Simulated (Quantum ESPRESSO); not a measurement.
# YbP (Fm-3m) in Quantum ESPRESSO: reference runs

Aim: a first look at YbP with PBE, on the cell as given and on a disturbed one.

Everything below comes from runs of Quantum ESPRESSO 7.5. Logs are shortened: lines on timing, memory, paths and dates and some standing lists are left out, and cuts for length are marked.

### Step 1. The crystal as given

Symmetry: Fm-3m, No. 225, cubic system. The conventional cell has a = 5.551 Å, b = 5.551 Å, c = 5.551 Å, α = 90.00°, β = 90.00°, γ = 90.00°. Yb (site symmetry m-3m) is surrounded by 6 P at 2.78 Å. Around P (site symmetry m-3m) lie 6 Yb at 2.78 Å.

### Step 2. Single point, PBE, collinear spin, ferromagnetic start

Contents of pw.in:

```
&CONTROL
  calculation = 'scf'
  prefix = 'pwscf'
  outdir = './tmp'
  pseudo_dir = './pseudo'
  tprnfor = .true.
  tstress = .true.
  disk_io = 'low'
/
&SYSTEM
  ibrav = 0
  nat = 2
  ntyp = 2
  ecutwfc = 55
  ecutrho = 440
  nbnd = 25
  occupations = 'smearing'
  smearing = 'fd'
  degauss = 0.00367493
  nspin = 2
  starting_magnetization(1) = 0.0417
  starting_magnetization(2) = 0
/
&ELECTRONS
  conv_thr = 4d-10
  electron_maxstep = 120
  mixing_beta = 0.3
/
ATOMIC_SPECIES
Yb   173.0540 Yb.paw.z_24.atompaw.wentzcovitch.v1.2.upf
P     30.9738 P.pbe-n-rrkjus_psl.1.0.0.UPF
CELL_PARAMETERS angstrom
   0.0000000000    2.7757500000    2.7757500000
   2.7757500000    0.0000000000    2.7757500000
   2.7757500000    2.7757500000    0.0000000000
ATOMIC_POSITIONS crystal
Yb     0.5000000000    0.5000000000    0.5000000000
P      0.0000000000    0.0000000000    0.0000000000
K_POINTS automatic
8 8 8 0 0 0
```

Contents of pp_density.in:

```
&INPUTPP
  prefix = 'pwscf'
  outdir = './tmp'
  filplot = 'density.dat'
  plot_num = 0
/
&PLOT
  nfile = 1
  filepp(1) = 'density.dat'
  iflag = 3
  output_format = 6
  fileout = 'density.cube'
/
```

Contents of pp_potential.in:

```
&INPUTPP
  prefix = 'pwscf'
  outdir = './tmp'
  filplot = 'potential.dat'
  plot_num = 11
/
&PLOT
  nfile = 1
  filepp(1) = 'potential.dat'
  iflag = 3
  output_format = 6
  fileout = 'potential.cube'
/
```

Contents of pp_spin.in:

```
&INPUTPP
  prefix = 'pwscf'
  outdir = './tmp'
  filplot = 'spin.dat'
  plot_num = 6
/
&PLOT
  nfile = 1
  filepp(1) = 'spin.dat'
  iflag = 3
  output_format = 6
  fileout = 'spin.cube'
/
```

Potentials or basis: SSSP 1.3 efficiency PBE.

Command:

```console
> OMP_NUM_THREADS=1 pw.x -in pw.in > pw.out
> OMP_NUM_THREADS=1 pp.x -in pp_density.in > pp_density.out
> OMP_NUM_THREADS=1 pp.x -in pp_potential.in > pp_potential.out
> OMP_NUM_THREADS=1 pp.x -in pp_spin.in > pp_spin.out
```

pw.out:

```text
This program is part of the open-source Quantum ESPRESSO suite
     for quantum simulation of materials; please cite
         "P. Giannozzi et al., J. Phys.:Condens. Matter 21 395502 (2009);
         "P. Giannozzi et al., J. Phys.:Condens. Matter 29 465901 (2017);
         "P. Giannozzi et al., J. Chem. Phys. 152 154105 (2020);
     in publications or presentations arising from this work. More details at

     file Yb.paw.z_24.atompaw.wentzcovitch.v1.2.upf: wavefunction(s)  6S 0P 5D 0D 4F 0F renormalized
     Message from routine setup:
     using ibrav=0 with symmetry is DISCOURAGED, use correct ibrav instead

     G-vector sticks info
     --------------------
     sticks:   dense  smooth     PW     G-vecs:    dense   smooth      PW
     Sum        1663     847    253                44975    16049    2685

     Using Slab Decomposition

     bravais-lattice index     =            0
     lattice parameter (alat)  =       7.4181  a.u.
     unit-cell volume          =     288.6474 (a.u.)^3
     number of atoms/cell      =            2
     number of atomic types    =            2
     number of electrons       =        29.00
     number of Kohn-Sham states=           25
     kinetic-energy cutoff     =      55.0000  Ry
     charge density cutoff     =     440.0000  Ry
     scf convergence threshold =      4.0E-10
     mixing beta               =       0.3000
     number of iterations used =            8  plain     mixing
     Exchange-correlation= PBE
                           (   1   4   3   4   0   0   0)

     celldm(1)=   7.418126  celldm(2)=   0.000000  celldm(3)=   0.000000
     celldm(4)=   0.000000  celldm(5)=   0.000000  celldm(6)=   0.000000

     crystal axes: (cart. coord. in units of alat)
               a(1) = (   0.000000   0.707107   0.707107 )
               a(2) = (   0.707107   0.000000   0.707107 )
               a(3) = (   0.707107   0.707107   0.000000 )

     reciprocal axes: (cart. coord. in units 2 pi/alat)
               b(1) = ( -0.707107  0.707107  0.707107 )
               b(2) = (  0.707107 -0.707107  0.707107 )
               b(3) = (  0.707107  0.707107 -0.707107 )

     PseudoPot. # 1 for Yb read from file:
     Yb.paw.z_24.atompaw.wentzcovitch.v1.2.upf
     Pseudo is Projector augmented-wave + core cor, Zval = 24.0
     Generated using ATOMPAW code
     Shape of augmentation charge: BESSEL
     Using radial grid of 1117 points,  8 beta functions with:
                l(1) =   0
                l(2) =   0
                l(3) =   1
                l(4) =   1
                l(5) =   2
                l(6) =   2
                l(7) =   3
                l(8) =   3
     Q(r) pseudized with 0 coefficients

     PseudoPot. # 2 for P  read from file:
     P.pbe-n-rrkjus_psl.1.0.0.UPF
     Pseudo is Ultrasoft + core correction, Zval =  5.0
     Generated using "atomic" code by A. Dal Corso  v.5.1
     Using radial grid of 1147 points,  6 beta functions with:
                l(1) =   0
                l(2) =   0
                l(3) =   1
                l(4) =   1
                l(5) =   2
                l(6) =   2
     Q(r) pseudized with 0 coefficients

     atomic species   valence    mass     pseudopotential
     Yb               24.00   173.05400     Yb( 1.00)
     P                 5.00    30.97380     P ( 1.00)

     Starting magnetic structure
     atomic species   magnetization
     Yb              0.042
     P               0.000

     48 Sym. Ops., with inversion, found

   Cartesian axes

     site n.     atom                  positions (alat units)
         1        Yb     tau(   1) = (   0.7071068   0.7071068   0.7071068  )
         2        P      tau(   2) = (   0.0000000   0.0000000   0.0000000  )

     number of k points=    29  Fermi-Dirac smearing, width (Ry)=  0.0037
                       cart. coord. in units 2pi/alat
        k(    1) = (   0.0000000   0.0000000   0.0000000), wk =   0.0019531
        k(    2) = (   0.0883883   0.0883883  -0.0883883), wk =   0.0156250
        k(    3) = (   0.1767767   0.1767767  -0.1767767), wk =   0.0156250
        k(    4) = (   0.2651650   0.2651650  -0.2651650), wk =   0.0156250
        k(    5) = (  -0.3535534  -0.3535534   0.3535534), wk =   0.0078125
        k(    6) = (   0.1767767   0.0000000   0.0000000), wk =   0.0117188
[... 21 lines left out ...]
        k(   28) = (  -0.7071068   0.1767767  -0.0000000), wk =   0.0234375
        k(   29) = (  -0.7071068   0.3535534   0.0000000), wk =   0.0117188

     Dense  grid:    44975 G-vectors     FFT dimensions: (  50,  50,  50)

     Smooth grid:    16049 G-vectors     FFT dimensions: (  36,  36,  36)

     Generating pointlists ...
     new r_m :   0.2917 (alat units)  2.1637 (a.u.) for type    1
     new r_m :   0.2917 (alat units)  2.1637 (a.u.) for type    2

     Initial potential from superposition of free atoms

     starting charge      28.9958, renormalised to      29.0000
     Starting wfcs are   36 randomized atomic wfcs

     Self-consistent Calculation

     iteration #  1     ecut=    55.00 Ry     beta= 0.30
     Davidson diagonalization with overlap
     ethr =  1.00E-02,  avg # of iterations =  7.3

     Threshold (ethr) on eigenvalues was too large:
     Diagonalizing with lowered threshold

     Davidson diagonalization with overlap
     ethr =  8.76E-04,  avg # of iterations =  1.5

     total energy              =   -1025.17512577 Ry
     estimated scf accuracy    <       0.25501465 Ry

     total magnetization       =     0.13 Bohr mag/cell
     absolute magnetization    =     0.13 Bohr mag/cell

     iteration #  2     ecut=    55.00 Ry     beta= 0.30
     Davidson diagonalization with overlap
     ethr =  8.79E-04,  avg # of iterations =  2.5
[... 154 lines left out ...]
     total magnetization       =     0.10 Bohr mag/cell
     absolute magnetization    =     0.10 Bohr mag/cell

     iteration # 18     ecut=    55.00 Ry     beta= 0.30
     Davidson diagonalization with overlap
     ethr =  4.26E-12,  avg # of iterations =  2.8

     Magnetic moment per site  (integrated on atomic sphere of radius R)
     atom   1 (R=0.292)  charge= 21.5803  magn=  0.0970
     atom   2 (R=0.292)  charge=  3.9237  magn=  0.0048

     End of self-consistent calculation

 ------ SPIN UP ------------

          k = 0.0000 0.0000 0.0000 (  1989 PWs)   bands (ev):

   -39.3381 -11.3852 -11.3852 -11.3852   1.5118  11.0475  11.0475  11.0475
    11.4633  11.5080  11.5080  11.5080  13.3350  13.3350  13.3350  14.6443
    14.6443  14.6443  15.5596  15.5596  16.9509  21.4950  27.5518  27.5518
    27.5518

          k = 0.0884 0.0884-0.0884 (  1995 PWs)   bands (ev):

   -39.3370 -11.4221 -11.3888 -11.3888   1.7285  10.8216  11.0190  11.0190
    11.4656  11.4935  11.4935  11.5084  12.2929  12.6529  12.6529  15.0184
    15.0184  15.0246  16.5131  16.5131  17.9215  22.2363  25.7397  26.5129
    26.5129
[... 120 lines left out ...]
          k = 0.0000-0.5303 0.5303 (  2003 PWs)   bands (ev):

   -39.3284 -11.5507 -11.5192 -11.4456   3.1354   9.5277   9.7869  10.7743
    11.4118  11.4233  11.4405  11.4447  11.4739  11.5450  11.7738  14.3923
    17.6712  18.3391  18.5171  18.7118  20.6089  22.4627  23.9323  24.8312
    26.0308

          k =-0.7071 0.0000 0.0000 (  2012 PWs)   bands (ev):

   -39.3282 -11.5847 -11.4649 -11.4649   2.8548   9.6061  10.9290  10.9290
    11.4173  11.4463  11.4479  11.4479  11.5454  12.2780  12.2780  12.3646
    16.3815  16.9202  19.1636  19.1636  20.2536  23.5653  25.5989  25.5989
    26.9230

          k = 0.3536 0.1768 0.0000 (  1994 PWs)   bands (ev):

   -39.3324 -11.5255 -11.4398 -11.4102   2.6246   9.2577  10.8063  10.8203
    11.4402  11.4557  11.4769  11.4773  11.4984  11.7675  11.8041  14.6229
    16.6828  17.3823  17.5599  19.0810  20.4689  23.0418  23.3496  24.0069
    25.6387
[... 29 lines left out ...]
          k = 0.0000-0.3536 0.5303 (  1992 PWs)   bands (ev):

   -39.3289 -11.5507 -11.5105 -11.4400   3.2212   8.9738  10.1016  10.5142
    11.4086  11.4160  11.4329  11.4502  11.4648  11.5470  11.6116  16.1932
    16.3263  17.6026  18.6831  19.7430  21.1579  22.6881  23.2098  24.2643
    25.1531

          k =-0.7071 0.1768-0.0000 (  1996 PWs)   bands (ev):

   -39.3282 -11.5673 -11.4826 -11.4692   3.0069   9.6961  10.4517  10.5841
    11.4138  11.4419  11.4447  11.4462  11.5452  11.5468  11.7697  13.9936
    16.6724  18.2245  18.3330  19.1782  20.4544  22.9449  25.1453  25.4899
    26.0745

          k =-0.7071 0.3536 0.0000 (  1984 PWs)   bands (ev):

   -39.3282 -11.5251 -11.5251 -11.4734   3.1733   9.8674  10.0121  10.0121
    11.4150  11.4150  11.4432  11.4532  11.4532  11.5451  11.6101  16.1882
    16.1882  16.7564  19.0746  19.1929  22.6160  23.2382  23.5653  23.5653
    25.3856

 ------ SPIN DOWN ----------

          k = 0.0000 0.0000 0.0000 (  1989 PWs)   bands (ev):

   -39.2975 -11.3568 -11.3568 -11.3568   1.5183  11.1122  11.1122  11.1122
    11.5307  11.5828  11.5828  11.5828  13.3597  13.3597  13.3597  14.6513
    14.6513  14.6513  15.5699  15.5699  16.9569  21.4996  27.5626  27.5626
    27.5626

          k = 0.0884 0.0884-0.0884 (  1995 PWs)   bands (ev):

   -39.2964 -11.3938 -11.3603 -11.3603   1.7351  10.8683  11.0783  11.0783
    11.5329  11.5679  11.5679  11.5832  12.3337  12.6818  12.6818  15.0263
    15.0263  15.0333  16.5241  16.5241  17.9278  22.2412  25.7494  26.5233
    26.5233
[... 120 lines left out ...]
          k = 0.0000-0.5303 0.5303 (  2003 PWs)   bands (ev):

   -39.2877 -11.5228 -11.4912 -11.4173   3.1423   9.5360   9.7944  10.7991
    11.4930  11.5028  11.5186  11.5203  11.5463  11.6138  11.8329  14.4015
    17.6813  18.3489  18.5263  18.7241  20.6204  22.4707  23.9427  24.8387
    26.0409

          k =-0.7071 0.0000 0.0000 (  2012 PWs)   bands (ev):

   -39.2876 -11.5569 -11.4367 -11.4367   2.8613   9.6138  10.9740  10.9740
    11.4988  11.5203  11.5261  11.5261  11.6141  12.3191  12.3191  12.3700
    16.3900  16.9319  19.1742  19.1742  20.2673  23.5711  25.6046  25.6046
    26.9311

          k = 0.3536 0.1768 0.0000 (  1994 PWs)   bands (ev):

   -39.2917 -11.4975 -11.4115 -11.3818   2.6317   9.2662  10.8350  10.8511
    11.5154  11.5293  11.5454  11.5539  11.5763  11.8230  11.8626  14.6321
    16.6938  17.3914  17.5689  19.0906  20.4771  23.0547  23.3587  24.0159
    25.6466
[... 29 lines left out ...]
          k = 0.0000-0.3536 0.5303 (  1992 PWs)   bands (ev):

   -39.2882 -11.5228 -11.4825 -11.4117   3.2283   8.9810  10.1100  10.5270
    11.4875  11.4954  11.5135  11.5238  11.5413  11.6161  11.6807  16.2018
    16.3350  17.6133  18.6928  19.7552  21.1669  22.6966  23.2226  24.2741
    25.1617

          k =-0.7071 0.1768-0.0000 (  1996 PWs)   bands (ev):

   -39.2875 -11.5395 -11.4544 -11.4410   3.0135   9.7036  10.4714  10.6014
    11.4950  11.5203  11.5207  11.5245  11.6097  11.6139  11.8338  14.0044
    16.6821  18.2361  18.3423  19.1887  20.4671  22.9524  25.1550  25.4955
    26.0842

          k =-0.7071 0.3536 0.0000 (  1984 PWs)   bands (ev):

   -39.2875 -11.4971 -11.4971 -11.4453   3.1802   9.8780  10.0202  10.0202
    11.4949  11.4949  11.5250  11.5270  11.5270  11.6138  11.6810  16.1970
    16.1970  16.7664  19.0877  19.2035  22.6247  23.2513  23.5745  23.5745
    25.3911

     the Fermi energy is    11.8624 ev

!    total energy              =   -1025.33195549 Ry
     estimated scf accuracy    <          4.1E-11 Ry
     smearing contrib. (-TS)   =      -0.00241998 Ry
     internal energy E=F+TS    =   -1025.32953551 Ry

     The total energy is F=E-TS. E is the sum of the following terms:
     one-electron contribution =    -382.67766959 Ry
     hartree contribution      =     174.56090531 Ry
     xc contribution           =     -42.73265731 Ry
     ewald contribution        =    -287.58853525 Ry
     one-center paw contrib.   =    -486.89157866 Ry

     total magnetization       =     0.11 Bohr mag/cell
     absolute magnetization    =     0.11 Bohr mag/cell

     convergence has been achieved in  18 iterations

     Forces acting on atoms (cartesian axes, Ry/au):

     atom    1 type  1   force =    -0.00000000    0.00000000    0.00000000
     atom    2 type  2   force =     0.00000000    0.00000000    0.00000000

     Total force =     0.000000     Total SCF correction =     0.000000

     Computing stress (Cartesian axis) and pressure

          total   stress  (Ry/bohr**3)                   (kbar)     P=       19.76
   0.00013433   0.00000000  -0.00000000           19.76        0.00       -0.00
   0.00000000   0.00013433   0.00000000            0.00       19.76        0.00
  -0.00000000   0.00000000   0.00013433           -0.00        0.00       19.76

=------------------------------------------------------------------------------=
   JOB DONE.
=------------------------------------------------------------------------------=
```

Wall time 2.4 min (1 thread of Arm Neoverse V2, shared host); peak memory 0.51 GiB.

What came out:

- Free energy: -13950.3519 eV
- Pressure: 2.0 GPa
- Band gap on the k mesh: none (metal or under the smearing width)
- Net moment: 0.11 μB per cell
- Absolute moment: 0.11 μB per cell
- Site moments: Yb +0.10; P +0.00 μB
- Valence electrons inside the program's atomic spheres: Yb 21.58; P 3.92

Caveat: spin-orbit coupling is left out, which moves the levels of the heavy elements; without U or exact exchange the f levels are misplaced, which can close gaps and shift moments and volumes. The state reached can hang on the start; a lower one may exist.

### Step 3. Single point, PBE, collinear spin, ferromagnetic start (atoms moved at random, drawn with an rms of 0.05 Å)

pw.in: that of step 2 with these lines changed.

```diff
@@ -7,3 +7,3 @@
   tstress = .true.
-  disk_io = 'low'
+  disk_io = 'nowf'
 /
@@ -36,4 +36,4 @@
 ATOMIC_POSITIONS crystal
-Yb     0.5000000000    0.5000000000    0.5000000000
-P      0.0000000000    0.0000000000    0.0000000000
+Yb     0.4911540000    0.4991280000    0.4986840000
+P     -0.0058360000   -0.0085080000    0.0135690000
 K_POINTS automatic
```

Potentials or basis: SSSP 1.3 efficiency PBE.

Command:

```console
> OMP_NUM_THREADS=1 pw.x -in pw.in > pw.out
```

It took 11 min on 1 thread of Arm Neoverse V2, shared host; peak memory 0.86 GiB.

The run converged. Its results:

```
Free energy                                           : -13950.3426 eV
Pressure                                              : 2.1 GPa
Largest force                                         : 0.338 eV/Å
Band gap on the k mesh                                : none (metal or under the smearing width)
Net moment                                            : 0.09 μB per cell
Absolute moment                                       : 0.09 μB per cell
Site moments                                          : Yb +0.08; P +0.00 μB
Valence electrons inside the program's atomic spheres : Yb 21.49; P 3.80
```

Forces in eV/Å, atoms in the order of the input:
```
Yb   0.122  0.305 -0.078
P   -0.122 -0.305  0.078
```

Stress tensor (GPa, compression positive):
```
 2.06 -0.04  0.01
-0.04  2.31  0.02
 0.01  0.02  2.03
```

Levels at points of the mesh, in eV from the Fermi level:
Spin up:
```csv
k point,band 11,band 12,band 13,band 14,band 15,band 16,band 17,band 18,band 19,band 20
"(0.00, 0.00, 0.00)",-0.35,-0.35,1.44,1.45,1.45,2.78,2.81,2.82,3.71,3.73
"(0.00, 0.00, -0.50)",-0.44,-0.41,-0.41,-0.35,-0.32,4.95,6.15,6.20,6.20,8.27
"(0.00, -0.50, -0.50)",-0.41,-0.41,-0.31,0.31,0.42,0.63,4.52,5.06,7.30,7.30
"(0.50, 0.50, 0.50)",-0.44,-0.41,-0.41,-0.35,-0.32,4.94,6.14,6.19,6.20,8.27
"(-0.50, 0.00, 0.00)",-0.44,-0.41,-0.41,-0.35,-0.32,4.94,6.13,6.20,6.20,8.26
"(0.00, -0.50, 0.00)",-0.44,-0.41,-0.41,-0.35,-0.32,4.94,6.14,6.20,6.20,8.26
"(-0.50, 0.00, -0.50)",-0.41,-0.41,-0.31,0.38,0.42,0.55,4.52,5.06,7.30,7.30
"(-0.50, -0.50, 0.00)",-0.41,-0.41,-0.31,0.30,0.42,0.64,4.52,5.06,7.30,7.30
```
Spin down:
```tsv
k point	band 12	band 13	band 14	band 15	band 16	band 17	band 18	band 19
(0.00, 0.00, 0.00)	-0.28	1.46	1.47	1.47	2.79	2.81	2.83	3.71
(0.00, 0.00, -0.50)	-0.34	-0.34	-0.28	-0.26	4.96	6.16	6.20	6.21
(0.00, -0.50, -0.50)	-0.34	-0.25	0.33	0.45	0.64	4.53	5.07	7.31
(0.50, 0.50, 0.50)	-0.34	-0.34	-0.28	-0.26	4.95	6.15	6.20	6.21
(-0.50, 0.00, 0.00)	-0.34	-0.34	-0.28	-0.26	4.94	6.14	6.20	6.21
(0.00, -0.50, 0.00)	-0.34	-0.34	-0.28	-0.26	4.95	6.14	6.20	6.21
(-0.50, 0.00, -0.50)	-0.34	-0.25	0.41	0.45	0.56	4.52	5.07	7.31
(-0.50, -0.50, 0.00)	-0.34	-0.25	0.33	0.45	0.65	4.53	5.07	7.31
```

Caveat: spin-orbit coupling is left out, which moves the levels of the heavy elements; without U or exact exchange the f levels are misplaced, which can close gaps and shift moments and volumes. The state reached can hang on the start; a lower one may exist.
